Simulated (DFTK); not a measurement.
# AlP (F-43m) in DFTK: reference runs

Aim: a first look at AlP with PBEsol, on the cell as given.

Everything below comes from runs of DFTK 0.8.2. Logs are shortened: lines on timing, memory, paths and dates and some standing lists are left out, and cuts for length are marked.

**What was measured.**

A printed reference work, data compilation reports, for a bulk crystal of AlP at 4.2 K: band gap 2.505 eV (indirect).

The runs below are set against these values where they give the same quantity.

**1. Starting point**

Symmetry: F-43m, No. 216, cubic system. Conventional cell: a = 5.451 Å, b = 5.451 Å, c = 5.451 Å, α = 90.00°, β = 90.00°, γ = 90.00°. P (site symmetry -43m) is surrounded by 4 Al at 2.36 Å. Al (site symmetry -43m) has 4 P at 2.36 Å as nearest neighbours.

**2. Single point, PBEsol**

File run.jl:

```julia
using DFTK
using PseudoPotentialData
using Unitful, UnitfulAtomic
using LinearAlgebra, Printf
include("save.jl")
disable_threading()

# lattice vectors are the columns
lattice = austrip(1u"Å") * [           0.0         2.7255         2.7255;
                   2.7255            0.0         2.7255;
                   2.7255         2.7255            0.0]
symbols   = [:P, :Al]
positions = [[0.75, 0.75, 0.75],
             [0.0, 0.0, 0.0]]
pseudopotentials = PseudoFamily("dojo.nc.sr.pbesol.v0_4_1.standard.upf")
elements = Dict(s => ElementPsp(s, pseudopotentials) for s in unique(symbols))
atoms    = [elements[s] for s in symbols]

build_model(lattice, positions; symmetries=true) =
    model_DFT(lattice, atoms, positions;
              functionals=PBEsol(),
              temperature=austrip(0.05u"eV"),
              smearing=Smearing.FermiDirac(),
              symmetries)
Ecut  = 28.0  # hartree
kgrid = [8, 8, 8]
tol   = 1e-6
to_GPa = ustrip(uconvert(u"GPa", 1u"hartree/bohr^3"))

model = build_model(lattice, positions)
basis = PlaneWaveBasis(model; Ecut, kgrid)
display(basis)
scfres = self_consistent_field(basis;
                               tol,
                               nbandsalg=AdaptiveBands(model; n_bands_converge=9))
display(scfres.energies)
@printf "Fermi level: %.6f eV\n" ustrip(auconvert(u"eV", something(scfres.εF, NaN)))
forces = compute_forces_cart(scfres)
println("Forces (eV/Å)")
for (s, f) in zip(symbols, forces)
    @printf "%-3s %12.6f %12.6f %12.6f\n" s ustrip.(auconvert.(u"eV/Å", f))...
end
stress = compute_stresses_cart(scfres)
println("Stress (GPa)")
display(round.(stress * to_GPa; digits=4))
println("Levels at the first k-point (eV): ", round.(ustrip.(auconvert.(u"eV", scfres.eigenvalues[1][1:scfres.n_bands_converge])); digits=4))
save_scf!(scfres; forces, stress)
```

Potentials or basis: dojo.nc.sr.pbesol.v0_4_1.standard.upf (PBEsol).

Command:

```sh
$ julia --threads=1 run.jl  # save.jl only writes the numbers to a file and isn't shown; printed stress counts tension as positive; times include loading and compiling
```

Log:

```text
PlaneWaveBasis discretization:

    Ecut                 : 28.0 Ha
    fft_size             : (40, 40, 40), 64000 total points
    kgrid                : MonkhorstPack([8, 8, 8])
    num.   red. kpoints  : 512
    num. irred. kpoints  : 43

    Discretized Model(gga_x_pbe_sol+gga_c_pbe_sol, 3D):
        lattice (in Bohr)    : [0         , 5.15045   , 5.15045   ]
                               [5.15045   , 0         , 5.15045   ]
                               [5.15045   , 5.15045   , 0         ]
        unit cell volume     : 273.25 Bohr³

        atoms                : AlP
        pseudopot. family    : PseudoFamily("dojo.nc.sr.pbesol.v0_4_1.standard.upf")

        num. electrons       : 8
        spin polarization    : none
        temperature          : 0.0018375 Ha
        smearing             : DFTK.Smearing.FermiDirac()

        terms                : Kinetic()
                               AtomicLocal()
                               AtomicNonlocal()
                               Ewald(nothing)
                               PspCorrection()
                               Hartree()
                               Xc(gga_x_pbe_sol, gga_c_pbe_sol)
                               Entropy()
n     Energy            log10(ΔE)   log10(Δρ)   Diag   Δtime
---   ---------------   ---------   ---------   ----   ------
  1   -9.274442568284                   -0.96    4.6    3.73s
  2   -9.282797411592       -2.08       -1.48    1.0    1.36s
  3   -9.283292812016       -3.31       -2.36    2.8    2.42s
  4   -9.283318655665       -4.59       -3.10    2.3    2.32s
  5   -9.283319145835       -6.31       -3.78    2.7    2.35s
  6   -9.283319157220       -7.94       -4.80    2.4    1.59s
  7   -9.283319157672       -9.35       -5.55    3.6    2.69s
  8   -9.283319157676      -11.43       -6.39    2.4    2.27s
Energy breakdown (in Ha):
    Kinetic             3.3894758
    AtomicLocal         -3.4284909
    AtomicNonlocal      1.4813116
    Ewald               -8.7343553
    PspCorrection       0.2341361
    Hartree             0.9047415
    Xc                  -3.1301380
    Entropy             -0.0000000

    total               -9.283319157676
Fermi level: 4.941189 eV
Forces (eV/Å)
P      -0.000000    -0.000000    -0.000000
Al     -0.000000    -0.000000    -0.000000
Stress (GPa)
3×3 StaticArraysCore.SMatrix{3, 3, Float64, 9} with indices SOneTo(3)×SOneTo(3):
 -0.8741  -0.0      0.0
 -0.0     -0.8741  -0.0
  0.0      0.0     -0.8741
Levels at the first k-point (eV): [-7.3316, 4.2284, 4.2284, 4.2284, 7.443, 8.7334, 8.7334, 8.7334, 13.0093]
```

It took 60 s on 1 thread of Intel Xeon 6975P-C (Granite Rapids), shared host; peak memory 1.6 GiB.

Results:

```
Free energy            : -252.6120 eV
Pressure               : 0.9 GPa
Band gap on the k mesh : 1.43 eV, indirect (least direct gap 3.21 eV)
```

**3. Comparison with measurements**

Step 2. A measured gap of AlP is 2.505 eV (indirect; 4.2 K; a printed reference work, data compilation); the calculated 1.43 eV misses it by -1.08 eV. The value is that of PBEsol on a finite k mesh, which can miss the band edges, without temperature or zero-point motion. Semilocal functionals fall short of measured gaps as a rule.
